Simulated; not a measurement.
# MgPd: properties at the relaxed cell

An exercise on one series of results from a longer session: the logs are not shown, and one member is left open.

Computed with an electronic-structure code (DFT PBEsol, scalar-relativistic, plane waves, PAW, unless a step's input says otherwise).

1 further run of the same task is left out (set aside as unsound or not needed).

### The system as given

Symmetry: Pm-3m, No. 221, cubic system. Conventional cell: a = 3.141 Å, b = 3.141 Å, c = 3.141 Å, α = 90.00°, β = 90.00°, γ = 90.00°. Around Mg (site symmetry m-3m) lie 8 Pd at 2.72 Å. Around Pd (site symmetry m-3m) lie 8 Mg at 2.72 Å.

Structure file:

```
CELL_PARAMETERS angstrom
3.14139 0.00000 0.00000
0.00000 3.14139 0.00000
0.00000 0.00000 3.14139
ATOMIC_POSITIONS crystal
Mg 0.00000 0.00000 0.00000
Pd 0.50000 0.50000 0.50000
```

It is the result of an earlier relaxation at this level (volume 15.50 Å³/atom; gap on the mesh: none (metal)).

Set-up of the first run:

The input, input.yaml:

```yaml
crystal:
  lattice:
    - [3.1413891214, 0.0, 0.0]
    - [0.0, 3.1413891214, 0.0]
    - [0.0, 0.0, 3.1413891214]
  atoms:
    - { symbol: Mg, position: [0.0, 0.0, 0.0] }
    - { symbol: Pd, position: [0.5, 0.5, 0.5] }
basis:
  ecutwfc: 420
kpoints:
  mp_grid: { grid: [14, 14, 14] }
  band_path:
    path:
      - [[0.0, 0.0, 0.0], [0.0, 0.5, 0.0], [0.5, 0.5, 0.0], [0.0, 0.0, 0.0], [0.5, 0.5, 0.5], [0.0, 0.5, 0.0]]
      - [[0.5, 0.5, 0.5], [0.5, 0.5, 0.0]]
    npoints: 14
hamiltonian:
  xc: pbesol
scf:
  occupations: { method: gaussian, width: 0.1 }
  n_extra_bands: 6
output:
  forces: true
  stress: true
  eigenvalues: true
  populations: true
  dos: { projected: true, de: 0.02, nscf_kmesh: { grid: [21, 21, 21] } }
  bader: true
  write_density: true
  write_potential: true
  elf: true
  volumetric_format: npy
```

The run is started by

```
dft run input.yaml --threads 1 --pin off --max-ram 2560MiB --backend cpu --events-out ev --progress --plain --runs-dir out
```

Steps of the session up to this table: Static run: bands, density of states and charges; Back to the database's cell; The cell scaled to 0.97 of its volume; Volume × 1.03; Point at V/V0 = 0.94; Point at V/V0 = 1.06; The cell scaled to 0.91 of its volume; Volume × 1.10; Volume × 0.88.

One of the session's tables, all rows but one given; the rest of the session is left out.

It belongs to the step «Equation of state». 

```
volume (Å³/atom)  energy above the lowest point (meV/atom)  pressure (GPa)
          13.640                                      92.4           18.04
          14.105                                         ?               ?
          14.570                                      20.2            7.48
          15.035                                       4.7            3.42
          15.500                                       0.0           -0.01
          15.965                                       4.5           -2.90
          16.430                                      16.7           -5.34
          17.050                                      42.8           -8.00
```

Q: Estimate the row for volume (Å³/atom) = 14.105 from the others.

Worked estimate for «energy above the lowest point (meV/atom)». A straight line through the neighbours (13.640, 92.4) and (14.570, 20.2) gives 92.4 + (20.2 − 92.4) × (14.105 − 13.640) / (14.570 − 13.640) = 56.3; a parabola fitted to 3 rows on both sides gives 49.4.

The run gave: energy above the lowest point (meV/atom): 48.6; pressure (GPa): 12.30. In «energy above the lowest point (meV/atom)» the line misses by +7.7 and the parabola by +0.8.

Wall-clock times with 2 atoms in the input, where recorded: PBEsol single point (9 runs), 3 to 17 s each; PBEsol cell relaxation, 15 s. They ran on one thread of Arm Neoverse V1. The times give a sense of scale, and aren't a controlled comparison. The hosts were shared with other jobs. The program was a development build.
